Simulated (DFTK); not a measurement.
# InRh (Pm-3m) in DFTK: reference runs

How does InRh come out in PBEsol? The cell is run as given and disturbed.

All numbers are computed with DFTK 0.8.2; they aren't measurements. Logs are shortened: lines on timing, memory, paths and dates and some standing lists are left out, and cuts for length are marked.

### Step 1. The structure

Symmetry: Pm-3m, No. 221, cubic system. Conventional cell: a = 3.196 Å, b = 3.196 Å, c = 3.196 Å, α = 90.00°, β = 90.00°, γ = 90.00°. In (site symmetry m-3m) is surrounded by 8 Rh at 2.77 Å. Rh (site symmetry m-3m) is surrounded by 8 In at 2.77 Å.

### Step 2. Single point, PBEsol (atoms moved at random, drawn with an rms of 0.05 Å)

run.jl reads:

```julia
using DFTK
using PseudoPotentialData
using Unitful, UnitfulAtomic
using LinearAlgebra, Printf
include("save.jl")
disable_threading()

# lattice vectors are the columns
lattice = austrip(1u"Å") * [         3.196            0.0            0.0;
                      0.0          3.196            0.0;
                      0.0            0.0          3.196]
symbols   = [:In, :Rh]
positions = [[0.47901, 0.494335, 0.484821],
             [-0.003289, -0.013151, -0.005442]]
pseudopotentials = PseudoFamily("dojo.nc.sr.pbesol.v0_4_1.standard.upf")
elements = Dict(s => ElementPsp(s, pseudopotentials) for s in unique(symbols))
atoms    = [elements[s] for s in symbols]

build_model(lattice, positions; symmetries=true) =
    model_DFT(lattice, atoms, positions;
              functionals=PBEsol(),
              temperature=austrip(0.05u"eV"),
              smearing=Smearing.FermiDirac(),
              symmetries)
Ecut  = 44.0  # hartree
kgrid = [8, 8, 8]
tol   = 1e-6
to_GPa = ustrip(uconvert(u"GPa", 1u"hartree/bohr^3"))

model = build_model(lattice, positions)
basis = PlaneWaveBasis(model; Ecut, kgrid)
display(basis)
scfres = self_consistent_field(basis;
                               tol,
                               nbandsalg=AdaptiveBands(model; n_bands_converge=20))
display(scfres.energies)
@printf "Fermi level: %.6f eV\n" ustrip(auconvert(u"eV", something(scfres.εF, NaN)))
forces = compute_forces_cart(scfres)
println("Forces (eV/Å)")
for (s, f) in zip(symbols, forces)
    @printf "%-3s %12.6f %12.6f %12.6f\n" s ustrip.(auconvert.(u"eV/Å", f))...
end
stress = compute_stresses_cart(scfres)
println("Stress (GPa)")
display(round.(stress * to_GPa; digits=4))
println("Levels at the first k-point (eV): ", round.(ustrip.(auconvert.(u"eV", scfres.eigenvalues[1][1:scfres.n_bands_converge])); digits=4))
save_scf!(scfres; forces, stress)
```

Potentials or basis: dojo.nc.sr.pbesol.v0_4_1.standard.upf (PBEsol).

On the command line:

```bash
> julia --threads=1 run.jl  # save.jl only writes the numbers to a file and isn't shown; printed stress counts tension as positive; times include loading and compiling
```

The log of the run:

```text
PlaneWaveBasis discretization:

    Ecut                 : 44.0 Ha
    fft_size             : (40, 40, 40), 64000 total points
    kgrid                : MonkhorstPack([8, 8, 8])
    num.   red. kpoints  : 512
    num. irred. kpoints  : 512

    Discretized Model(gga_x_pbe_sol+gga_c_pbe_sol, 3D):
        lattice (in Bohr)    : [6.03956   , 0         , 0         ]
                               [0         , 6.03956   , 0         ]
                               [0         , 0         , 6.03956   ]
        unit cell volume     : 220.3 Bohr³

        atoms                : InRh
        pseudopot. family    : PseudoFamily("dojo.nc.sr.pbesol.v0_4_1.standard.upf")

        num. electrons       : 30
        spin polarization    : none
        temperature          : 0.0018375 Ha
        smearing             : DFTK.Smearing.FermiDirac()

        terms                : Kinetic()
                               AtomicLocal()
                               AtomicNonlocal()
                               Ewald(nothing)
                               PspCorrection()
                               Hartree()
                               Xc(gga_x_pbe_sol, gga_c_pbe_sol)
                               Entropy()
n     Energy            log10(ΔE)   log10(Δρ)   Diag   Δtime
---   ---------------   ---------   ---------   ----   ------
  1   -183.5114447658                   -0.78    4.6     112s
  2   -183.5388126347       -1.56       -1.14    1.1    52.2s
  3   -183.5436870308       -2.31       -1.54    2.5    70.8s
  4   -183.5442357545       -3.26       -2.00    1.1    50.9s
  5   -183.5442987571       -4.20       -2.48    2.0    59.9s
  6   -183.5443029502       -5.38       -3.16    2.1    70.5s
  7   -183.5443032866       -6.47       -3.56    2.8    71.6s
  8   -183.5443033039       -7.76       -4.03    1.6    56.4s
  9   -183.5443033114       -8.12       -4.49    2.3    65.9s
 10   -183.5443033119       -9.29       -4.97    2.0    58.8s
 11   -183.5443033120      -10.08       -5.22    2.3    61.2s
 12   -183.5443033121      -10.65       -5.59    1.6    54.5s
 13   -183.5443033121      -11.29       -5.99    2.0    65.3s
 14   -183.5443033121      -11.92       -6.92    2.0    69.0s
Energy breakdown (in Ha):
    Kinetic             80.9297113
    AtomicLocal         -120.1014396
    AtomicNonlocal      -7.8750815
    Ewald               -136.8896767
    PspCorrection       6.3583668
    Hartree             32.7895395
    Xc                  -38.7553327
    Entropy             -0.0003904

    total               -183.544303312058
Fermi level: 12.654825 eV
Forces (eV/Å)
In      0.356946    -0.152762     0.198339
Rh     -0.356940     0.152757    -0.198340
Stress (GPa)
3×3 StaticArraysCore.SMatrix{3, 3, Float64, 9} with indices SOneTo(3)×SOneTo(3):
  0.4289  0.195   -0.2533
  0.195   0.2362   0.1083
 -0.2533  0.1083   0.2656
Levels at the first k-point (eV): [-65.4933, -33.4285, -33.4271, -33.4261, -2.3588, -2.3582, -1.8575, -1.8537, -1.8532, 2.1373, 9.2353, 9.2396, 11.4177, 11.4183, 11.4192, 17.224, 17.2264, 17.2397, 23.549, 24.3577]
```

Run time: 27 min. Hardware: 1 thread of Intel Xeon at 2.70GHz, shared host; peak memory 6.9 GiB.

Results:

| Property | Result |
| --- | --- |
| Free energy | -4994.4949 eV |
| Pressure | -0.3 GPa |
| Largest force | 0.436 eV/Å |
| Band gap on the k mesh | none (metal or under the smearing width) |

Forces on the atoms (eV/Å):
```
In   0.357 -0.153  0.198
Rh  -0.357  0.153 -0.198
```

### Step 3. Single point, PBEsol

Changes to run.jl since step 2:

```diff
@@ -12,4 +12,4 @@
 symbols   = [:In, :Rh]
-positions = [[0.47901, 0.494335, 0.484821],
-             [-0.003289, -0.013151, -0.005442]]
+positions = [[0.5, 0.5, 0.5],
+             [0.0, 0.0, 0.0]]
 pseudopotentials = PseudoFamily("dojo.nc.sr.pbesol.v0_4_1.standard.upf")
```

Potentials or basis: dojo.nc.sr.pbesol.v0_4_1.standard.upf (PBEsol).

On the command line:

```bash
> julia --threads=1 run.jl  # save.jl only writes the numbers to a file and isn't shown; printed stress counts tension as positive; times include loading and compiling
```

The log of the run:

```text
PlaneWaveBasis discretization:

    Ecut                 : 44.0 Ha
    fft_size             : (40, 40, 40), 64000 total points
    kgrid                : MonkhorstPack([8, 8, 8])
    num.   red. kpoints  : 512
    num. irred. kpoints  : 35

    Discretized Model(gga_x_pbe_sol+gga_c_pbe_sol, 3D):
        lattice (in Bohr)    : [6.03956   , 0         , 0         ]
                               [0         , 6.03956   , 0         ]
                               [0         , 0         , 6.03956   ]
        unit cell volume     : 220.3 Bohr³

        atoms                : InRh
        pseudopot. family    : PseudoFamily("dojo.nc.sr.pbesol.v0_4_1.standard.upf")

        num. electrons       : 30
        spin polarization    : none
        temperature          : 0.0018375 Ha
        smearing             : DFTK.Smearing.FermiDirac()

        terms                : Kinetic()
                               AtomicLocal()
                               AtomicNonlocal()
                               Ewald(nothing)
                               PspCorrection()
                               Hartree()
                               Xc(gga_x_pbe_sol, gga_c_pbe_sol)
                               Entropy()
n     Energy            log10(ΔE)   log10(Δρ)   Diag   Δtime
---   ---------------   ---------   ---------   ----   ------
  1   -183.5119942716                   -0.78    6.5    10.0s
  2   -183.5393576492       -1.56       -1.14    1.1    3.93s
  3   -183.5442287583       -2.31       -1.54    2.5    5.36s
  4   -183.5447863220       -3.25       -2.00    1.1    2.94s
  5   -183.5448469012       -4.22       -2.48    1.9    4.73s
  6   -183.5448517174       -5.32       -3.19    2.0    4.15s
  7   -183.5448520134       -6.53       -3.57    2.9    4.88s
  8   -183.5448520386       -7.60       -4.15    1.5    3.84s
  9   -183.5448520429       -8.37       -4.61    2.4    4.54s
 10   -183.5448520432       -9.47       -5.40    2.2    4.29s
 11   -183.5448520433      -10.74       -5.88    3.2    5.05s
 12   -183.5448520433      -11.78       -6.86    2.1    5.21s
Energy breakdown (in Ha):
    Kinetic             80.9274792
    AtomicLocal         -120.0299681
    AtomicNonlocal      -7.8763337
    Ewald               -136.9252610
    PspCorrection       6.3583668
    Hartree             32.7556191
    Xc                  -38.7543640
    Entropy             -0.0003904

    total               -183.544852043264
Fermi level: 12.656051 eV
Forces (eV/Å)
In     -0.000000    -0.000000    -0.000000
Rh     -0.000000    -0.000000    -0.000000
Stress (GPa)
3×3 StaticArraysCore.SMatrix{3, 3, Float64, 9} with indices SOneTo(3)×SOneTo(3):
 0.6419  0.0     0.0
 0.0     0.6419  0.0
 0.0     0.0     0.6419
Levels at the first k-point (eV): [-65.4927, -33.4262, -33.4262, -33.4262, -2.3573, -2.3573, -1.8536, -1.8536, -1.8536, 2.1368, 9.2439, 9.2439, 11.4234, 11.4234, 11.4234, 17.2165, 17.2165, 17.2165, 23.5676, 24.3724]
```

Wall time 1.8 min (1 thread of Intel Xeon Platinum 8488C (Sapphire Rapids), shared host); peak memory 1.8 GiB.

What came out:

```yaml
Free_energy: -4994.5099 eV
Pressure: -0.6 GPa
Band_gap_on_the_k_mesh: none (metal or under the smearing width)
```

Levels at points of the mesh, in eV from the Fermi level:
| k point | band 11 | band 12 | band 13 | band 14 | band 15 | band 16 | band 17 | band 18 | band 19 | band 20 |
| --- | --- | --- | --- | --- | --- | --- | --- | --- | --- | --- |
| (0.00, 0.00, 0.00) | -3.41 | -3.41 | -1.23 | -1.23 | -1.23 | 4.56 | 4.56 | 4.56 | 10.91 | 11.72 |
| (-0.50, 0.00, 0.00) | -6.23 | -3.41 | -2.64 | -2.64 | -1.34 | 0.03 | 10.14 | 10.72 | 10.72 | 11.58 |
| (-0.50, -0.50, 0.00) | -3.03 | -2.39 | -2.39 | -1.80 | -1.80 | -0.53 | 2.90 | 3.59 | 9.95 | 11.75 |
| (-0.50, -0.50, -0.50) | -4.82 | -4.82 | -0.47 | -0.47 | 0.22 | 4.25 | 4.25 | 4.25 | 5.67 | 5.67 |
